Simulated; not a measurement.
LaSi2Ru2:

```xyz
5
Lattice="-2.1098 2.1098 4.9753 2.1098 -2.1098 4.9753 2.1098 2.1098 -4.9753" Properties=species:S:1:pos:R:3 pbc="T T T"
La    0.0000    0.0000    0.0000
Ru    2.1098    0.0000    2.4876
Ru    0.0000    2.1098    2.4876
Si    0.0000    0.0000    6.2191
Si    0.0000    0.0000    3.7315
```

* Program: an electronic-structure code
* Task: single point
* Functional: PBE
* Potentials or basis: built-in PAW
* Cutoff: 420 eV (not typed: the program's choice for these potentials)
* k mesh: 9 × 9 × 9
* Occupations: fermi-dirac, width 0.05 eV
* Spin: no spin polarisation

On this cell: pressure -1.4 GPa; largest force 1.530 eV/Å; band gap on the k mesh none (metal or under the smearing width).

The same run follows on a disturbed copy (atoms moved at random, drawn with an rms of 0.05 Å):

```xyz
5
Lattice="-2.1098 2.1098 4.9753 2.1098 -2.1098 4.9753 2.1098 2.1098 -4.9753" Properties=species:S:1:pos:R:3 pbc="T T T"
La    0.0339   -0.0028   -0.0251
Ru    2.1105   -0.0219    2.4849
Ru   -0.0160    2.0802    2.4718
Si   -0.0228    0.0187    6.2186
Si    0.0116    0.0533    3.7567
```

Question: What changes?

Answer: The energy (extrapolated to zero smearing) moves by +17.8 meV/atom; pressure -1.4 GPa; largest force 1.972 eV/Å; band gap on the k mesh none (metal or under the smearing width).

Forces on the atoms (eV/Å):
```
La  -0.238  0.159  0.118
Ru   0.011  0.319  0.091
Ru   0.065  0.569  0.130
Si   0.210 -0.337  1.500
Si  -0.049 -0.710 -1.839
```

Stress tensor (GPa, compression positive):
```
-1.54 -0.04 -0.08
-0.04 -1.51 -0.28
-0.08 -0.28 -1.20
```

Caveats: the cell's inner coordinates are idealised or old, which leaves forces on the atoms.

Cost: of two timed runs behind this (PBE single point; inputs of 5 atoms), the shorter needed 7.2 s of wall time and the longer 57 s, on 2 threads of Arm Neoverse V1. Launch command: `dft run input.yaml --threads 2 --pin off --max-ram 5120MiB --backend cpu --events-out ev --progress --plain --runs-dir out`. The hosts were shared with other jobs. The program was a development build.
